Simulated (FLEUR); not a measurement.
# HgS (F-43m) in FLEUR: notebook

One crystal, HgS, is run at these levels: LDA; tasks: equation of state.

Program: FLEUR MaX-R8.1 (later development tree). These are calculated values, not measurements. Logs are shortened: lines on timing, memory, paths and dates and some standing lists are left out, and cuts for length are marked.

### Step 1. Starting point

It takes space group F-43m (No. 216, cubic). The conventional cell has a = 5.852 Å, b = 5.852 Å, c = 5.852 Å, α = 90.00°, β = 90.00°, γ = 90.00°. Around Hg (site symmetry -43m) lie 4 S at 2.53 Å. S (site symmetry -43m) has 4 Hg at 2.53 Å as nearest neighbours.

Measurements of this composition are mostly on another form, of space group No. 152.

### Step 2. Equation of state, LDA, 23.54 Å³/atom (volume scaled by 0.94)

The input, inp.xml:

```xml
<?xml version="1.0" encoding="UTF-8" standalone="no"?>
<fleurInput fleurInputVersion="0.39">
   <comment>
      HgS                                                                                                 
   </comment>
   <calculationSetup>
      <cutoffs Kmax="4.85" Gmax="15.0" GmaxXC="15.0" numbands="0"/>
      <scfLoop itmax="60" minDistance="0.00001" maxIterBroyd="15" imix="Anderson" alpha="0.05" precondParam="0.0" spinf="2.0" sdNocoIR="T"/>
      <coreElectrons ctail="T" frcor="F" kcrel="0" coretail_lmax="0"/>
      <xcFunctional name="vwn" relativisticCorrections="F"/>
      <magnetism jspins="1"/>
      <soc l_soc="F" theta="0.0" phi="0.0" spav="F"/>
      <expertModes spex="0" secvar="F"/>
      <geometryOptimization l_f="F" forcealpha="1.0" forcemix="BFGS" epsdisp="0.00001" epsforce="0.00001"/>
      <ldaU l_linMix="F" mixParam="0.05" spinf="1.0"/>
   </calculationSetup>
   <cell>
      <bzIntegration valenceElectrons="26.0" mode="hist" fermiSmearingEnergy="0.00183747">
         <kPointListSelection listName="default-1"/>
         <!-- k-points included here -->
         <xi:include xmlns:xi="http://www.w3.org/2001/XInclude" href="kpts.xml"> </xi:include>
      </bzIntegration>
      <!-- symmetry operations included here -->
      <xi:include xmlns:xi="http://www.w3.org/2001/XInclude" href="sym.xml"> </xi:include>
      <bulkLattice scale="0.9795861087">
         <bravaisMatrix>
            <row-1>    0.0000000000000000     5.5290551816609099     5.5290551816609099</row-1>
            <row-2>    5.5290551816609099     0.0000000000000000     5.5290551816609099</row-2>
            <row-3>    5.5290551816609099     5.5290551816609099     0.0000000000000000</row-3>
         </bravaisMatrix>
      </bulkLattice>
   </cell>
   <atomSpecies>
      <species name="Mercury (Hg)" element="Hg" atomicNumber="80">
         <mtSphere radius="2.28" gridPoints="781" logIncrement="0.017"/>
         <atomicCutoffs lmax="9" lnonsphr="9"/>
         <electronConfig flipSpins="F">
            <coreConfig>(1s1/2) (2s1/2) (2p1/2) (2p3/2) (3s1/2) (3p1/2) (3p3/2) (4s1/2) (3d3/2) (3d5/2) (4p1/2) (4p3/2) (4d3/2) (4d5/2) (4f5/2) (4f7/2)</coreConfig>
            <valenceConfig>(5s1/2) (5p1/2) (5p3/2) (6s1/2) (5d3/2) (5d5/2)</valenceConfig>
         </electronConfig>
         <energyParameters s="6" p="6" d="5" f="5"/>
         <lo type="SCLO" l="0" n="5" eDeriv="0"/>
         <lo type="SCLO" l="1" n="5" eDeriv="0"/>
         <lo type="SCLO" l="1" n="5" eDeriv="1"/>
         <lo type="SCLO" l="2" n="5" eDeriv="2"/>
         <lo type="SCLO" l="3" n="5" eDeriv="2"/>
      </species>
      <species name="Sulfur (S)" element="S" atomicNumber="16">
         <mtSphere radius="2.02" gridPoints="687" logIncrement="0.017"/>
         <atomicCutoffs lmax="8" lnonsphr="8"/>
         <electronConfig flipSpins="F">
            <coreConfig>(1s1/2) (2s1/2) (2p1/2) (2p3/2)</coreConfig>
            <valenceConfig>(3s1/2) (3p1/2) (3p3/2)</valenceConfig>
            <stateOccupation state="(3p1/2)" spinUp="0.666667" spinDown="0.666667"/>
            <stateOccupation state="(3p3/2)" spinUp="1.333333" spinDown="1.333333"/>
         </electronConfig>
         <energyParameters s="3" p="3" d="3" f="4"/>
         <lo type="SCLO" l="0" n="3" eDeriv="2"/>
         <lo type="SCLO" l="1" n="3" eDeriv="2"/>
         <lo type="SCLO" l="2" n="3" eDeriv="2"/>
         <lo type="SCLO" l="3" n="4" eDeriv="2"/>
      </species>
   </atomSpecies>
   <atomGroups>
      <atomGroup species="Mercury (Hg)">
         <relPos label="                   1">.0000000000 .0000000000 .0000000000</relPos>
         <force calculate="T" relaxXYZ="TTT"/>
      </atomGroup>
      <atomGroup species="Sulfur (S)">
         <relPos label="                   2">-1.000/4.000 -1.000/4.000 -1.000/4.000</relPos>
         <force calculate="T" relaxXYZ="TTT"/>
      </atomGroup>
   </atomGroups>
   <output dos="F" band="F" slice="F">
      <checks vchk="F" cdinf="F"/>
      <bandDOS minEnergy="-.5*Htr" maxEnergy="0.5*Htr" sigma="0.015" storeEVData="T"/>
      <vacuumDOS vacdos="F" integ="F" star="F" nstars="0" locx1="0.0" locy1="0.0" locx2="0.0" locy2="0.0" nstm="0" tworkf="0.0"/>
      <unfoldingBand unfoldBand="F" supercellX="1" supercellY="1" supercellZ="1"/>
      <plotting iplot="0" polar="F">
         <plot TwoD="T" vec1="  1.0  0.0  0.0" vec2="  0.0  1.0  0.0" vec3="  0.0  0.0  1.0" zero="  0.0  0.0  0.0" file="plot"/>
      </plotting>
      <chargeDensitySlicing numkpt="0" minEigenval="0.0" maxEigenval="0.0" nnne="0" pallst="F"/>
      <specialOutput eonly="F"/>
      <moessbauerParams electricFieldGradient="T" isomerShift="T" coreHyperfine="T" valenceHyperfine="T"/>
      <magneticCircularDichroism mcd="F" energyLo="-10.0" energyUp="0.0"/>
   </output>
  <!-- We include the file relax.xml here to enable relaxations (see documentation) -->
  <xi:include xmlns:xi="http://www.w3.org/2001/XInclude" href="relax.xml"> <xi:fallback/> </xi:include>
</fleurInput>
```

Potentials or basis: all-electron, FLAPW.

The run is started by

```
inpgen -f crystal.txt -profile fastHighL
# inp.xml edited to the form shown
fleur_MPI
```

The log of the run:

```text
Welcome to FLEUR        (www.flapw.de)
      MaX-Release 8.1          (www.max-centre.eu)

 ========== k-point set info ==========
 Selected k-point list: default-1
 k-point list type: mesh
 8 x 8 x 8
 Number of k points: 29

 ------------Calculation Setup---------------------------
 Number of MPI-tasks      :            1
 Number of PE/node        :            1
 Number of OMP-threads    :            1
 Most efficient MPI parallelization for:
           1          29
 Additional eigenvalue parallelization possible
 Number of basis functions:          690
 Approximate size of matrices (H+S) per k-point:         0.014 GB
 --------------------------------------------------------
 Iteration:     1   Distance:      11.25612421 me/bohr^3
 Iteration:     2   Distance:      10.25345513 me/bohr^3
 Iteration:     3   Distance:       5.34842205 me/bohr^3
 Iteration:     4   Distance:       1.63006448 me/bohr^3
 Iteration:     5   Distance:       1.08427943 me/bohr^3
 Iteration:     6   Distance:       0.25578542 me/bohr^3
 Iteration:     7   Distance:       0.09570605 me/bohr^3
 Iteration:     8   Distance:       0.03329421 me/bohr^3
 Iteration:     9   Distance:       0.00660157 me/bohr^3
 Iteration:    10   Distance:       0.00649649 me/bohr^3
 Iteration:    11   Distance:       0.00077433 me/bohr^3
 Iteration:    12   Distance:       0.00019476 me/bohr^3
 Iteration:    13   Distance:       0.00006308 me/bohr^3
 Iteration:    14   Distance:       0.00000346 me/bohr^3

 ********************************************************************
 Run finished successfully
 Stop message:
   all done
 ********************************************************************
```

out.xml (last iteration):

```text
<iteration numberForCurrentRun="   14" overallNumber="   14">
         <energyParameters units="Htr">
            <atomicEP atomType="1" spin="1" branch="6s" branchLowest="-3.97" branchHighest="1.69" value="-0.0299855203"/>
            <atomicEP atomType="1" spin="1" branch="6p" branchLowest="-2.04" branchHighest="2.80" value="0.1444433439"/>
            <atomicEP atomType="1" spin="1" branch="5d" branchLowest="-12.41" branchHighest="0.27" value="0.0011496715"/>
            <atomicEP atomType="1" spin="1" branch="5f" branchLowest="-3.16" branchHighest="2.63" value="0.4413712082"/>
            <loAtomicEP atomType="1" spin="1" branch="5s" branchLowest="-27.79" branchHighest="-3.97" value="-3.9777292057"/>
            <loAtomicEP atomType="1" spin="1" branch="5p" branchLowest="-20.74" branchHighest="-2.04" value="-2.1281080043"/>
            <loAtomicEP atomType="1" spin="1" branch="5p" branchLowest="-20.74" branchHighest="-2.04" value="-2.1281080043"/>
            <loAtomicEP atomType="1" spin="1" branch="5d" branchLowest="-12.41" branchHighest="0.27" value="-0.0193224714"/>
            <loAtomicEP atomType="1" spin="1" branch="5f" branchLowest="-3.16" branchHighest="2.63" value="0.4413657689"/>
            <atomicEP atomType="2" spin="1" branch="3s" branchLowest="-7.28" branchHighest="0.61" value="-0.2722693296"/>
            <atomicEP atomType="2" spin="1" branch="3p" branchLowest="-5.29" branchHighest="1.19" value="0.0241631715"/>
            <atomicEP atomType="2" spin="1" branch="3d" branchLowest="-9.99" branchHighest="1.85" value="0.2763865733"/>
            <atomicEP atomType="2" spin="1" branch="4f" branchLowest="-9.99" branchHighest="4.43" value="0.4466609687"/>
            <loAtomicEP atomType="2" spin="1" branch="3s" branchLowest="-7.28" branchHighest="0.61" value="-0.2722693296"/>
            <loAtomicEP atomType="2" spin="1" branch="3p" branchLowest="-5.29" branchHighest="1.19" value="0.0236268559"/>
            <loAtomicEP atomType="2" spin="1" branch="3d" branchLowest="-9.99" branchHighest="1.85" value="0.2763845752"/>
            <loAtomicEP atomType="2" spin="1" branch="4f" branchLowest="-9.99" branchHighest="4.43" value="0.4466636885"/>
         </energyParameters>
         <eigenvalues>
            <eigenvaluesAt spin="1" ikpt="1" k_x="0.00000000" k_y="0.00000000" k_z="0.00000000">
                      -3.9776899197       -2.0756686528       -2.0756686528       -2.0756686528       -0.2681071248
                      -0.0395300178       -0.0395300178       -0.0395300178       -0.0010110366       -0.0010110366
                       0.2168407526        0.2387429283        0.2387429283        0.2387429283        0.4494945477
                       0.4494945477        0.4494945477        0.5993041323        0.6594233428        0.6594233428
                       0.7117242541
            </eigenvaluesAt>
            <eigenvaluesAt spin="1" ikpt="2" k_x="0.00000000" k_y="0.00000000" k_z="0.12500000">
                      -3.9776898451       -2.0756754266       -2.0756697936       -2.0756697936       -0.2648156107
                      -0.0388860563       -0.0379849068       -0.0379849068       -0.0011499360       -0.0011499360
                       0.1795845528        0.2323281191        0.2323281191        0.2648564403        0.4345043482
                       0.4578186065        0.4578186065        0.6337612140        0.6345983022        0.6345983022
                       0.6893941684
            </eigenvaluesAt>
            <eigenvaluesAt spin="1" ikpt="3" k_x="0.00000000" k_y="0.00000000" k_z="0.25000000">
                      -3.9776897001       -2.0756924965       -2.0756727735       -2.0756727735       -0.2566129045
                      -0.0345803113       -0.0345803113       -0.0338566673       -0.0007978982       -0.0007978982
                       0.1229381788        0.2176097781        0.2176097781        0.2856010114        0.4349397606
                       0.4728414144        0.4728414144        0.6211407978        0.6222627788        0.6222627788
                       0.7663281115
            </eigenvaluesAt>
[... 21 lines left out ...]
            <state n="2" l="0" j="0.5" energy="-539.7338134061" weight="1.0000000000"/>
            <state n="2" l="1" j="0.5" energy="-517.9122707641" weight="1.0000000000"/>
            <state n="2" l="1" j="1.5" energy="-446.3958199499" weight="2.0000000000"/>
            <state n="3" l="0" j="0.5" energy="-127.7791928057" weight="1.0000000000"/>
            <state n="3" l="1" j="0.5" energy="-117.9446496180" weight="1.0000000000"/>
[... 8 lines left out ...]
            <state n="4" l="3" j="2.5" energy="-3.2542274125" weight="3.0000000000"/>
            <state n="4" l="3" j="3.5" energy="-3.0998937556" weight="4.0000000000"/>
         </coreStates>
         <coreStates atomType="     2" atomicNumber=" 16" spin="1" kinEnergy="    385.8037057409" eigValSum="   -221.5340339511" lostElectrons=" 0.000235">
            <state n="1" l="0" j="0.5" energy="-87.6205870705" weight="1.0000000000"/>
            <state n="2" l="0" j="0.5" energy="-7.2830559981" weight="1.0000000000"/>
            <state n="2" l="1" j="0.5" energy="-5.3186429615" weight="1.0000000000"/>
            <state n="2" l="1" j="1.5" energy="-5.2723654727" weight="2.0000000000"/>
         </coreStates>
         <allElectronCharges>
            <spinDependentCharge spin="1" total="96.0000000" interstitial="4.4546249" mtSpheres="91.5453751"/>
            <totalCharge value="95.9999999940"/>
         </allElectronCharges>
         <moessbauerParams unitsHFF="kG" unitsIS="e/bohr^3" unitsEFG="Htr/bohr^2">
            <coreIsomerShift atomType="1" isTotal="2509190.96324">
               <shell n="1" l="0" isomerShift="2073795.98793"/>
               <shell n="2" l="0" isomerShift="313907.72204"/>
               <shell n="2" l="1" isomerShift="23368.15203"/>
               <shell n="3" l="0" isomerShift="72083.80966"/>
               <shell n="3" l="1" isomerShift="6021.66015"/>
               <shell n="4" l="0" isomerShift="18490.82496"/>
               <shell n="3" l="2" isomerShift="0.00249"/>
               <shell n="4" l="1" isomerShift="1522.80331"/>
               <shell n="4" l="2" isomerShift="0.00068"/>
               <shell n="4" l="3" isomerShift="0.00000"/>
            </coreIsomerShift>
            <coreIsomerShift atomType="2" isTotal="2907.57514">
               <shell n="1" l="0" isomerShift="2701.27453"/>
               <shell n="2" l="0" isomerShift="205.94141"/>
               <shell n="2" l="1" isomerShift="0.35920"/>
            </coreIsomerShift>
            <isomerShift atomType="1" nucleusRadius="0.0001383" averageDensity="2513182.36876"/>
            <isomerShift atomType="2" nucleusRadius="0.0000750" averageDensity="2927.02789"/>
            <electricFieldGradient atomType="1" VXX="0.00000" VYY="0.00000" VZZ="0.00000" asymParam="0.00000">
            </electricFieldGradient>
            <electricFieldGradient atomType="2" VXX="0.00000" VYY="0.00000" VZZ="0.00000" asymParam="0.00000">
            </electricFieldGradient>
         </moessbauerParams>
         <totalEnergy                                    value="   -20049.1257315344" units="Htr">
            <sumOfEigenvalues                            value="   -12328.7157604974">
               <coreElectrons value="-12308.5055164610"/>
               <valenceElectrons value="-20.2102440364"/>
            </sumOfEigenvalues>
            <densityCoulombPotentialIntegral value="-34885.6233005512"/>
            <densityEffectivePotentialIntegral value="-35399.7590138368"/>
            <chargeDenXCDenIntegral value="-387.3729691690"/>
            <FockExchangeEnergyValence value="0.0000000000"/>
            <FockExchangeEnergyCore value="0.0000000000"/>
            <atomTypeDependentContributions atomType="1">
               <electronNucleiInteractionDifferentMTs value="24763.1404737356"/>
               <MadelungTerm value="-48.1372760552"/>
            </atomTypeDependentContributions>
            <atomTypeDependentContributions atomType="2">
               <electronNucleiInteractionDifferentMTs value="469.3705252016"/>
               <MadelungTerm value="-9.3360904368"/>
            </atomTypeDependentContributions>
            <tkbTimesEntropy value="0.0000206319"/>
            <freeEnergy value="-20049.1257521663"/>
            <extrapolationTo0K value="-20049.1257418503"/>
         </totalEnergy>
         <densityConvergence units="me/bohr^3">
            <chargeDensity spin="1" distance="0.0000034601"/>
         </densityConvergence>
      </iteration>
```

Run time: 4.1 min. Hardware: 1 thread of Intel Xeon at 2.50GHz (Skylake/Cascade Lake), shared host; peak memory 0.08 GiB.

What came out:

- Free energy: -545564.5047 eV
- Band gap on the k mesh: none (metal or under the smearing width)
- Valence electrons inside the program's atomic spheres: Hg 17.60; S 3.95 (radii Hg 2.28, S 2.02 bohr)

### Step 3. Equation of state, LDA, 24.05 Å³/atom (volume scaled by 0.96)

inp.xml, as its differences from that of step 2:

```diff
@@ -24,3 +24,3 @@
       <xi:include xmlns:xi="http://www.w3.org/2001/XInclude" href="sym.xml"> </xi:include>
-      <bulkLattice scale="0.9795861087">
+      <bulkLattice scale="0.9864848297">
          <bravaisMatrix>
```

Potentials or basis: all-electron, FLAPW.

The run is started by

```
inpgen -f crystal.txt -profile fastHighL
# inp.xml edited to the form shown
fleur_MPI
```

Run time: 4 min. Hardware: 1 thread of Intel Xeon at 2.50GHz (Skylake/Cascade Lake), shared host; peak memory 0.08 GiB.

Results (log left out):

```
Free energy                                           : -545564.5190 eV
Band gap on the k mesh                                : none (metal or under the smearing width)
Valence electrons inside the program's atomic spheres : Hg 17.59; S 3.93 (radii Hg 2.28, S 2.02 bohr)
```

### Step 4. Equation of state, LDA, 25.05 Å³/atom

inp.xml, as its differences from that of step 3:

```diff
@@ -24,3 +24,3 @@
       <xi:include xmlns:xi="http://www.w3.org/2001/XInclude" href="sym.xml"> </xi:include>
-      <bulkLattice scale="0.9864848297">
+      <bulkLattice scale="1.0000000000">
          <bravaisMatrix>
```

The run is started by

```
inpgen -f crystal.txt -profile fastHighL
# inp.xml edited to the form shown
fleur_MPI
```

Wall time 4.8 min (1 thread of Intel Xeon at 2.50GHz (Skylake/Cascade Lake), shared host); peak memory 0.08 GiB.

The run converged. Its results:

- Free energy: -545564.5193 eV
- Band gap on the k mesh: none (metal or under the smearing width)
- Valence electrons inside the program's atomic spheres: Hg 17.57; S 3.91 (radii Hg 2.28, S 2.02 bohr)

### Step 5. Equation of state, LDA, 26.05 Å³/atom (volume scaled by 1.04)

inp.xml, as its differences from that of step 4:

```diff
@@ -24,3 +24,3 @@
       <xi:include xmlns:xi="http://www.w3.org/2001/XInclude" href="sym.xml"> </xi:include>
-      <bulkLattice scale="1.0000000000">
+      <bulkLattice scale="1.0131594038">
          <bravaisMatrix>
```

The run is started by

```
inpgen -f crystal.txt -profile fastHighL
# inp.xml edited to the form shown
fleur_MPI
```

Run time: 5.4 min. Hardware: 1 thread of Intel Xeon at 2.50GHz (Skylake/Cascade Lake), shared host; peak memory 0.09 GiB.

The run converged. Its results:

```yaml
Free_energy: -545564.4890 eV
Band_gap_on_the_k_mesh: none (metal or under the smearing width)
Valence_electrons_inside_the_program's_atomic_spheres: Hg 17.55; S 3.88 (radii Hg 2.28, S 2.02 bohr)
```

### Step 6. Equation of state, LDA, 26.55 Å³/atom (volume scaled by 1.06)

inp.xml, as its differences from that of step 5:

```diff
@@ -24,3 +24,3 @@
       <xi:include xmlns:xi="http://www.w3.org/2001/XInclude" href="sym.xml"> </xi:include>
-      <bulkLattice scale="1.0131594038">
+      <bulkLattice scale="1.0196128224">
          <bravaisMatrix>
```

Potentials or basis: all-electron, FLAPW.

The run is started by

```
inpgen -f crystal.txt -profile fastHighL
# inp.xml edited to the form shown
fleur_MPI
```

It took 5.7 min on 1 thread of Intel Xeon at 2.50GHz (Skylake/Cascade Lake), shared host; peak memory 0.09 GiB.

The run converged. Its results:

```yaml
Free_energy: -545564.4645 eV
Band_gap_on_the_k_mesh: none (metal or under the smearing width)
Valence_electrons_inside_the_program's_atomic_spheres: Hg 17.54; S 3.87 (radii Hg 2.28, S 2.02 bohr)
```

### Step 7. Equation of state, LDA

This step only gathers the single runs of the series.

Results:

| Property | Result |
| --- | --- |
| Equilibrium volume | 24.55 Å³/atom |
| Bulk modulus | 67 GPa |
| Pressure derivative of the bulk modulus | 5.0 (rough: it moves with the points fitted) |

Energy against volume, from the lowest point:
```
volume (Å³/atom)  energy (meV/atom)
          23.544               7.28
          24.045               0.16
          25.047               0.00
          26.049              15.14
          26.550              27.40
```
